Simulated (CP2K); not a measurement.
Wanted: the native input for a CP2K 2026.2 run.

| Item | Value |
| --- | --- |
| Task | single point |
| Functional | PBE |
| Potentials or basis | POTENTIAL_UZH Rh GTH-PBE-q17, Ti GTH-PBE-q12; TZVP-MOLOPT-PBE-GTH basis |
| Density cutoff | 6123 eV |
| k mesh | 9 × 9 × 9 |
| Occupations | fermi-dirac, width 0.05 eV |
| Spin | no spin polarisation |
| SCF solver | diagonalisation with k points |
| Quickstep method | GPW |
| EPS_DEFAULT | 1.0E-10 |
| EPS_SCF | 1.0E-6 |
| MAX_SCF | 100 |
| SCF_GUESS | ATOMIC |
| k points reduced by the point group | yes |
| Mesh centred on Gamma | yes |
| CHOLESKY | OFF |
| EPS_EIGVAL | 1.0E-7 |
| MIXING METHOD | BROYDEN_MIXING |
| MIXING ALPHA | 0.4 |
| NBUFFER | 8 |
| NGRIDS | 4 |
| Basis sets | Rh TZVP-MOLOPT-PBE-GTH-q17, Ti TZVP-MOLOPT-PBE-GTH-q12 |
| Potentials | Rh GTH-PBE-q17 of POTENTIAL_UZH, Ti GTH-PBE-q12 of POTENTIAL_UZH |
| ADDED_MOS | [16] |
| REL_CUTOFF (Ry) | 60 Ry |
| MIXING BETA (1/bohr) | 1.5 1/bohr |
| CUTOFF of the grids | 450 Ry |

TiRh:

```xyz
2
Lattice="3.1152 0.0000 0.0000 0.0000 3.1152 0.0000 0.0000 0.0000 3.1152" Properties=species:S:1:pos:R:3 pbc="T T T"
Rh   -0.0292    0.0282    0.0481
Ti    1.5810    1.5495    1.5142
```

The cell comes from a database or a generator and needn't be the stable form of this composition.

The cell isn't the ideal one: atoms moved at random, drawn with an rms of 0.05 Å.

The input as run:

tirh_scf.inp

```
&GLOBAL
  PROJECT tirh_scf
  RUN_TYPE ENERGY_FORCE
  PRINT_LEVEL LOW
&END GLOBAL
&FORCE_EVAL
  METHOD QS
  STRESS_TENSOR ANALYTICAL
  &DFT
    BASIS_SET_FILE_NAME BASIS_MOLOPT_UZH
    POTENTIAL_FILE_NAME POTENTIAL_UZH
    &MGRID
      CUTOFF 450
      REL_CUTOFF 60
      NGRIDS 4
    &END MGRID
    &QS
      METHOD GPW
      EPS_DEFAULT 1.0E-10
    &END QS
    &KPOINTS
      SCHEME MONKHORST-PACK 9 9 9
      GAMMA_CENTERED T
      SYMMETRY T
      SYMMETRY_BACKEND SPGLIB
    &END KPOINTS
    &SCF
      SCF_GUESS ATOMIC
      EPS_SCF 1.0E-6
      MAX_SCF 100
      ADDED_MOS 16
      CHOLESKY OFF
      EPS_EIGVAL 1.0E-7
      &DIAGONALIZATION ON
        ALGORITHM STANDARD
      &END DIAGONALIZATION
      &MIXING ON
        METHOD BROYDEN_MIXING
        ALPHA 0.4
        BETA 1.5
        NBUFFER 8
      &END MIXING
      &SMEAR ON
        METHOD FERMI_DIRAC
        ELECTRONIC_TEMPERATURE [K] 580.226
      &END SMEAR
    &END SCF
    &XC
      &XC_FUNCTIONAL
        &GGA_X_PBE
        &END GGA_X_PBE
        &GGA_C_PBE
        &END GGA_C_PBE
      &END XC_FUNCTIONAL
    &END XC
    &PRINT
      &KPOINTS ON
      &END KPOINTS
      &MULLIKEN ON
      &END MULLIKEN
      &MO ON
        ENERGIES T
        OCCUPATION_NUMBERS T
        &EACH
          QS_SCF 0
        &END EACH
        ADD_LAST NUMERIC
      &END MO
      &LOWDIN ON
      &END LOWDIN
      &HIRSHFELD ON
        SHAPE_FUNCTION DENSITY
      &END HIRSHFELD
    &END PRINT
  &END DFT
  &SUBSYS
    &CELL
      ABC 3.1152020000 3.1152020000 3.1152020000
      ALPHA_BETA_GAMMA 90.0000000000 90.0000000000 90.0000000000
      PERIODIC XYZ
    &END CELL
    &COORD
      SCALED
      Rh  -0.0093810000 0.0090520000 0.0154530000
      Ti  0.5074960000 0.4973840000 0.4860700000
    &END COORD
    &KIND Rh
      BASIS_SET TZVP-MOLOPT-PBE-GTH-q17
      POTENTIAL GTH-PBE-q17
    &END KIND
    &KIND Ti
      BASIS_SET TZVP-MOLOPT-PBE-GTH-q12
      POTENTIAL GTH-PBE-q12
    &END KIND
    &PRINT
      &ATOMIC_COORDINATES ON
      &END ATOMIC_COORDINATES
      &CELL ON
      &END CELL
      &SYMMETRY ON
      &END SYMMETRY
    &END PRINT
  &END SUBSYS
  &PRINT
    &FORCES ON
    &END FORCES
    &STRESS_TENSOR ON
    &END STRESS_TENSOR
  &END PRINT
&END FORCE_EVAL
```

Potentials or basis: POTENTIAL_UZH Rh GTH-PBE-q17, Ti GTH-PBE-q12; TZVP-MOLOPT-PBE-GTH basis.

Run with:

```console
$ OMP_NUM_THREADS=1 cp2k.psmp -i tirh_scf.inp -o tirh_scf.out
```

Results of the run:

```json
{
  "Pressure": "0.5 GPa",
  "Largest force": "0.454 eV/Å",
  "Band gap on the k mesh": "none (metal or under the smearing width)",
  "Mulliken charges": "Rh -0.44; Ti +0.44 e",
  "Hirshfeld charges": "Rh +0.01; Ti -0.01 e"
}
```

Caveat: Mulliken charges move with the basis; the basis of atomic orbitals isn't converged, which shifts pressures, moduli and gaps.

Wall time 6.8 min on 1 thread of Intel(R) Xeon(R) Processor @ 2.70GHz, with other jobs on the host, peak memory 0.58 GiB.
